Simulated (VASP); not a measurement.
# SnS (Fm-3m) in VASP: notebook

The runs below take SnS through relaxation of cell and atoms, with LDA.

Everything below comes from runs of VASP 6.6.1. Logs are shortened: lines on timing, memory, paths and dates and some standing lists are left out, and cuts for length are marked.

## (1) Starting point

Symmetry: Fm-3m, No. 225, cubic system. Conventional cell: a = 5.800 Å, b = 5.800 Å, c = 5.800 Å, α = 90.00°, β = 90.00°, γ = 90.00°. Sn (site symmetry m-3m) is surrounded by 6 S at 2.90 Å. Around S (site symmetry m-3m) lie 6 Sn at 2.90 Å.

Measurements of this composition are mostly on another form, of space group No. 62.

## (2) Relaxation of cell and atoms, LDA

INCAR reads:

```
  PREC = Accurate
  ENCUT = 520
  EDIFF = 1E-7
  ISMEAR = 0
  SIGMA = 0.02
  LREAL = False
  LASPH = True
  NELM = 100
  ALGO = Normal
  ISIF = 3
  LWAVE = False
  LCHARG = False
  IBRION = 2
  NSW = 80
  EDIFFG = -0.002
```

KPOINTS reads:

```
regular mesh
0
Gamma
  10 10 10
```

POSCAR reads:

```
SnS
1.0
    0.0000000000      2.9000000000      2.9000000000
    2.9000000000      0.0000000000      2.9000000000
    2.9000000000      2.9000000000      0.0000000000
Sn S
1 1
Direct
    0.5000000000      0.5000000000      0.5000000000
    0.0000000000      0.0000000000      0.0000000000
```

Potentials or basis: VASP PAW LDA potentials, release 64 (Sn_d, S).

Started as:

```sh
$ cat potpaw_LDA.64/Sn_d/POTCAR potpaw_LDA.64/S/POTCAR > POTCAR
$ mpirun -np 1 vasp_std > vasp.out
```

OUTCAR:

```text
PREC = Accurate
   ENCUT = 520
   EDIFF = 1E-7
   ISMEAR = 0
   LREAL = False
   LASPH = True
   NELM = 100
   ISIF = 3
   IBRION = 2
   NSW = 80
   EDIFFG = -0.002

 ion  position               nearest neighbor table
   1  0.500  0.500  0.500-   2 2.90   2 2.90   2 2.90   2 2.90   2 2.90   2 2.90
   2  0.000  0.000  0.000-   1 2.90   1 2.90   1 2.90   1 2.90   1 2.90   1 2.90

  LATTYP: Found a face centered cubic cell.
 ALAT       =     5.8000000000

  Lattice vectors:

 A1 = (   0.0000000000,   2.9000000000,   2.9000000000)
 A2 = (   2.9000000000,   0.0000000000,   2.9000000000)
 A3 = (   2.9000000000,   2.9000000000,   0.0000000000)

Analysis of symmetry for initial positions (statically):
=====================================================================
 Subroutine PRICEL returns:
 Original cell was already a primitive cell.

 Routine SETGRP: Setting up the symmetry group for a
 face centered cubic supercell.

 Subroutine GETGRP returns: Found 48 space group operations
 (whereof 48 operations were pure point group operations)
 out of a pool of 48 trial point group operations.

The static configuration has the point symmetry O_h .

Analysis of symmetry for dynamics (positions and initial velocities):
=====================================================================
 Subroutine PRICEL returns:
 Original cell was already a primitive cell.

 Routine SETGRP: Setting up the symmetry group for a
 face centered cubic supercell.

 Subroutine GETGRP returns: Found 48 space group operations
 (whereof 48 operations were pure point group operations)
 out of a pool of 48 trial point group operations.

The dynamic configuration has the point symmetry O_h .

 Subroutine INISYM returns: Found 48 space group operations
 (whereof 48 operations are pure point group operations),
 and found     1 'primitive' translations

----------------------------------------------------------------------------------------

                                     Primitive cell

  volume of cell :      48.7780

  direct lattice vectors                    reciprocal lattice vectors
     0.000000000  2.900000000  2.900000000    -0.172413793  0.172413793  0.172413793
     2.900000000  0.000000000  2.900000000     0.172413793 -0.172413793  0.172413793
     2.900000000  2.900000000  0.000000000     0.172413793  0.172413793 -0.172413793

  length of vectors
     4.101219331  4.101219331  4.101219331     0.298629450  0.298629450  0.298629450

  position of ions in fractional coordinates (direct lattice)
     0.500000000  0.500000000  0.500000000
     0.000000000  0.000000000  0.000000000

  ion indices of the primitive-cell ions
   primitive index   ion index
                 1           1
                 2           2

----------------------------------------------------------------------------------------

 KPOINTS: regular mesh

Automatic generation of k-mesh.
 Grid dimensions read from file:
 generate k-points for:   10   10   10

 Generating k-lattice:

  Cartesian coordinates                     Fractional coordinates (reciprocal lattice)
    -0.017241379  0.017241379  0.017241379     0.100000000  0.000000000  0.000000000
     0.017241379 -0.017241379  0.017241379     0.000000000  0.100000000  0.000000000
     0.017241379  0.017241379 -0.017241379     0.000000000  0.000000000  0.100000000

  Length of vectors
     0.029862945  0.029862945  0.029862945

  Shift w.r.t. Gamma in fractional coordinates (k-lattice)
     0.000000000  0.000000000  0.000000000

 Subroutine IBZKPT returns following result:
 ===========================================

 Found     47 irreducible k-points:

 Following reciprocal coordinates:
            Coordinates               Weight
  0.000000  0.000000  0.000000      1.000000
  0.100000  0.000000  0.000000      8.000000
  0.200000  0.000000  0.000000      8.000000
  0.300000  0.000000  0.000000      8.000000
  0.400000  0.000000  0.000000      8.000000
  0.500000  0.000000  0.000000      4.000000
[... 16 lines left out ...]
  0.300000  0.300000  0.000000      6.000000
  0.400000  0.300000  0.000000     24.000000
 [... further k-points ...]
   k-points           NKPTS =     47   k-points in BZ     NKDIM =     47   number of bands    NBANDS=     14
   number of dos      NEDOS =    301   number of ions     NIONS =      2
   total plane-waves  NPLWV =  32768
   dimension x,y,z NGX =    32 NGY =   32 NGZ =   32
   dimension x,y,z NGXF=    64 NGYF=   64 NGZF=   64
   ions per type =               1   1
   NGX,Y,Z   is equivalent  to a cutoff of  12.97, 12.97, 12.97 a.u.
   NGXF,Y,Z  is equivalent  to a cutoff of  25.94, 25.94, 25.94 a.u.
 SYSTEM =  unknown system
   PREC   = accura    normal or accurate (medium, high low for compatibility)
   ISTART =      0    job   : 0-new  1-cont  2-samecut
   ICHARG =      2    charge: 1-file 2-atom 10-const
   ISPIN  =      1    spin polarized calculation?
   LNONCOLLINEAR =      F non collinear calculations
   LSORBIT =      F    spin-orbit coupling
   LASPH  =      T    aspherical Exc in radial PAW
   ENCUT  =  520.0 eV  38.22 Ry    6.18 a.u.   7.63  7.63  7.63*2*pi/ulx,y,z
   NELM   =    100;   NELMIN=  2; NELMDL= -5     # of ELM steps
   EDIFF  = 0.1E-06   stopping-criterion for ELM
   LREAL  =      F    real-space projection
   EDIFFG = -.2E-02   stopping-criterion for IOM
   NSW    =     80    number of steps for IOM
   IBRION =      2    ionic relax: 0-MD 1-quasi-New 2-CG
   NFREE  =      1    steps in history (QN), initial steepest desc. (CG)
   ISIF   =      3    stress and relaxation
   ISYM   =      2    0-nonsym 1-usesym 2-fastsym
   POTIM  = 0.5000    time-step for ionic-motion
   TEBEG  =    0.0;   TEEND  =   0.0 temperature during run
   PSTRESS=    0.0 pullay stress
   NELECT =      20.0000    total number of electrons
   NUPDOWN=      -1.0000    fix difference up-down
   EMIN   =  10.00;   EMAX   =-10.00  energy-range for DOS
   EFERMI =   0.00;   METHOD = LEGACY
   ISMEAR =     0;   SIGMA  =   0.02  broadening in eV -4-tet -1-fermi 0-gaus
   EFERMI_NEDOS =   21; number of points for ismear=-14 and -15
   IALGO  =     38    algorithm
   IMIX   =      4    mixing-type and parameters
     AMIX     =   0.40;   BMIX     =  1.00
     AMIX_MAG =   1.60;   BMIX_MAG =  1.00
  volume/ion in A,a.u.               =      24.39       164.59
  Fermi-wavevector in a.u.,A,eV,Ry     =   1.216214  2.298312 20.125434  1.479178
  Thomas-Fermi vector in A             =   2.351576
   LORBIT       =      0    0 simple, 1 ext, 2 COOP (PROOUT), +10 PAW based schemes
   GGA     = CA    functional components
   LHFCALC =     F    Hartree Fock is set to
   AEXX    =    0.0000 exact exchange contribution
   IVDW    =     0    specifies the selected vdW correction
   LEPSILON=     F    determine dielectric tensor
   LRPA    =     F    only Hartree local field effects (RPA)
 conjugate gradient relaxation of ions
 non-spin polarized calculation
 Gauss-broadening in eV      SIGMA  =   0.02
  energy-cutoff  :      520.00
  volume of cell :       48.78
 maximum number of plane-waves:      1363
   NGX = 15   NGY = 15   NGZ = 15

--------------------------------------- Ionic step        1  -------------------------------------------

 number of electron      19.9999995 magnetization

 Free energy of the ion-electron system (eV)
  ---------------------------------------------------
  ext. energy  EPLUGINS =         0.00000000
  ---------------------------------------------------
  free energy    TOTEN  =       -10.01513472 eV

  energy without entropy =      -10.01513472  energy(sigma->0) =      -10.01513472

------------------------ aborting loop because EDIFF is reached ----------------------------------------

  FORCE on cell =-STRESS in cart. coord.  units (eV):
  Direction    XX          YY          ZZ          XY          YZ          ZX
  --------------------------------------------------------------------------------------
  -------------------------------------------------------------------------------------
  Total       -0.9830791     -0.9830791     -0.9830791      0.0000000      0.0000000      0.0000000
  in kB      -32.2905217    -32.2905217    -32.2905217      0.0000000      0.0000000      0.0000000
  external PRESSURE =     -32.2905217 kB  Pullay stress =       0.0000000 kB

 VOLUME and BASIS-vectors are now :
 -----------------------------------------------------------------------------
  energy-cutoff  :      520.00
  volume of cell :       48.78
      direct lattice vectors                 reciprocal lattice vectors
     0.000000000  2.900000000  2.900000000    -0.172413793  0.172413793  0.172413793
     2.900000000  0.000000000  2.900000000     0.172413793 -0.172413793  0.172413793
     2.900000000  2.900000000  0.000000000     0.172413793  0.172413793 -0.172413793
[... 37 lines left out ...]
 POSITION                                       TOTAL-FORCE (eV/Angst)
 -----------------------------------------------------------------------------------
      2.83123      2.83123      2.83123         0.000000     -0.000000      0.000000
      2.83123      2.83123      0.00000        -0.000000      0.000000     -0.000000
 -----------------------------------------------------------------------------------
    total drift:                                0.000000     -0.000000      0.000000

  FREE ENERGIE OF THE ION-ELECTRON SYSTEM (eV)
  ---------------------------------------------------
  free  energy   TOTEN  =       -10.0395954307 eV

  energy  without entropy=      -10.0395954307  energy(sigma->0) =      -10.03959543

--------------------------------------- Ionic step        3  -------------------------------------------

 number of electron      20.0000006 magnetization

 Free energy of the ion-electron system (eV)
  ---------------------------------------------------
  ext. energy  EPLUGINS =         0.00000000
  ---------------------------------------------------
  free energy    TOTEN  =       -10.04245016 eV

  energy without entropy =      -10.04245016  energy(sigma->0) =      -10.04245016

 E-fermi :   7.1452     XC(G=0): -10.3787

 val. band max:        6.9716362277   @ k =  -0.4000   0.1000   0.0000
 cond. band min:       7.4421220051   @ k =  -0.4000   0.1000   0.0000
 fundamental gap:      0.4704857774
 Fermi energy:         7.1452014527

 k-point     1 :       0.0000    0.0000    0.0000
  band No.  band energies     occupation
      1     -14.4775      2.00000
      2     -14.4775      2.00000
      3     -14.4775      2.00000
      4     -14.4759      2.00000
      5     -14.4759      2.00000
      6      -7.3235      2.00000
      7       2.3559      2.00000
      8       4.3080      2.00000
      9       4.3080      2.00000
     10       4.3080      2.00000
     11      12.0007      0.00000
     12      12.0007      0.00000
     13      12.0007      0.00000
     14      12.8949      0.00000

 k-point     2 :       0.1000    0.0000    0.0000
  band No.  band energies     occupation
      1     -14.4777      2.00000
      2     -14.4777      2.00000
      3     -14.4770      2.00000
      4     -14.4746      2.00000
      5     -14.4746      2.00000
      6      -7.2328      2.00000
      7       1.7432      2.00000
      8       4.3210      2.00000
      9       4.3210      2.00000
     10       4.8277      2.00000
[... 362 lines left out ...]
 k-point    24 :       0.4000    0.3000    0.0000
  band No.  band energies     occupation
      1     -14.5130      2.00000
      2     -14.4862      2.00000
      3     -14.4668      2.00000
      4     -14.4517      2.00000
      5     -14.4499      2.00000
      6      -6.0516      2.00000
      7      -0.0056      2.00000
      8       2.7461      2.00000
      9       3.1547      2.00000
     10       3.7880      2.00000
     11      10.2497      0.00000
     12      10.8770      0.00000
     13      11.7878      0.00000
     14      12.2683      0.00000

 [... further k-points ...]

------------------------ aborting loop because EDIFF is reached ----------------------------------------

  FORCE on cell =-STRESS in cart. coord.  units (eV):
  Direction    XX          YY          ZZ          XY          YZ          ZX
  --------------------------------------------------------------------------------------
  -------------------------------------------------------------------------------------
  Total        0.0009710      0.0009710      0.0009710      0.0000000      0.0000000      0.0000000
  in kB        0.0336893      0.0336893      0.0336893      0.0000000      0.0000000      0.0000000
  external PRESSURE =       0.0336893 kB  Pullay stress =       0.0000000 kB

 VOLUME and BASIS-vectors are now :
 -----------------------------------------------------------------------------
  energy-cutoff  :      520.00
  volume of cell :       46.18
      direct lattice vectors                 reciprocal lattice vectors
     0.000000000  2.847540123  2.847540123    -0.175590151  0.175590151  0.175590151
     2.847540123 -0.000000000  2.847540123     0.175590151 -0.175590151  0.175590151
     2.847540123  2.847540123  0.000000000     0.175590151  0.175590151 -0.175590151

 POSITION                                       TOTAL-FORCE (eV/Angst)
 -----------------------------------------------------------------------------------
      2.84754      2.84754      2.84754        -0.000000     -0.000000     -0.000000
      0.00000      0.00000      0.00000         0.000000      0.000000      0.000000
 -----------------------------------------------------------------------------------
    total drift:                                0.000000     -0.000000      0.000000

  FREE ENERGIE OF THE ION-ELECTRON SYSTEM (eV)
  ---------------------------------------------------
  free  energy   TOTEN  =       -10.0424501644 eV

  energy  without entropy=      -10.0424501644  energy(sigma->0) =      -10.04245016

 reached required accuracy - stopping structural energy minimisation
```

Run time: 31 s. Hardware: 1 thread of Intel Xeon 6975P-C (Granite Rapids), shared host; peak memory 0.18 GiB.

Results:

- Free energy: -10.0425 eV
- Relaxed volume: 23.09 Å³/atom
- Relaxed cell: a = 4.027 Å, b = 4.027 Å, c = 4.027 Å, α = 60.00°, β = 60.00°, γ = 60.00°
- Space group after relaxing (to 0.05 Å): Fm-3m (No. 225)
- Energy gained by relaxing: 13.7 meV/atom
- Ionic steps: 3
- Pressure after relaxing: 0.0 GPa
- Band gap on the k mesh: 0.47 eV, direct

Step by step:
| step | energy change (eV) | largest force (eV/Å) | pressure (GPa) | volume (Å³) |
| --- | --- | --- | --- | --- |
| 1 | 0.0000 | 0.0000 | -3.23 | 48.78 |
| 2 | -0.0245 | 0.0000 | 1.17 | 45.39 |
| 3 | -0.0273 | 0.0000 | 0.00 | 46.18 |

Final structure:
```
Sn S
1.0
     0.00000    2.84754    2.84754
     2.84754    0.00000    2.84754
     2.84754    2.84754    0.00000
Sn S
1 1
Direct
  0.50000 0.50000 0.50000
  0.00000 0.00000 0.00000
```

Caveat: spin-orbit coupling is left out, which moves the levels of the heavy elements.

## (3) Relaxation of cell and atoms, LDA

This run uses another cell than the first one, of 23.09 Å³/atom, 0.947 times its volume.

INCAR is that of step 2.

KPOINTS is that of step 2.

POSCAR reads:

```
SnS                                     
1.0
    0.0000000000      2.8475401229      2.8475401229
    2.8475401229     -0.0000000000      2.8475401229
    2.8475401229      2.8475401229      0.0000000000
  Sn              S             
     1     1
Direct
     0.5000000000000000    0.5000000000000000    0.5000000000000000
     0.0000000000000000    0.0000000000000000    0.0000000000000000
```

Potentials or basis: VASP PAW LDA potentials, release 64 (Sn_d, S).

Started as:

```sh
$ cat potpaw_LDA.64/Sn_d/POTCAR potpaw_LDA.64/S/POTCAR > POTCAR
$ mpirun -np 1 vasp_std > vasp.out
```

Wall time 34 s (1 thread of Intel Xeon 6975P-C (Granite Rapids), shared host); peak memory 0.16 GiB.

The run converged. Its results:

* Free energy: -10.0415 eV
* Relaxed volume: 23.09 Å³/atom
* Relaxed cell: a = 4.027 Å, b = 4.027 Å, c = 4.027 Å, α = 60.00°, β = 60.00°, γ = 60.00°
* Space group after relaxing (to 0.05 Å): Fm-3m (No. 225)
* Energy gained by relaxing: 0.0 meV/atom
* Ionic steps: 3
* Pressure after relaxing: 0.0 GPa
* Band gap on the k mesh: 0.47 eV, direct

Final structure:
```
Sn S
1.0
     0.00000    2.84740    2.84740
     2.84740    0.00000    2.84740
     2.84740    2.84740    0.00000
Sn S
1 1
Direct
  0.50000 0.50000 0.50000
  0.00000 0.00000 0.00000
```

Levels at points of the mesh, in eV from the valence-band top:
| k point | band 8 | band 9 | band 10 | band 11 | band 12 | band 13 |
| --- | --- | --- | --- | --- | --- | --- |
| (0.00, 0.00, 0.00) | -2.66 | -2.66 | -2.66 | 5.03 | 5.03 | 5.03 |
| (0.50, 0.00, 0.00) | -2.42 | -2.42 | -0.06 | 0.92 | 1.39 | 1.39 |
| (0.50, 0.50, 0.00) | -5.89 | -4.17 | -4.17 | 2.83 | 5.75 | 5.75 |

Caveat: spin-orbit coupling is left out, which moves the levels of the heavy elements. A k mesh can miss the band edges.
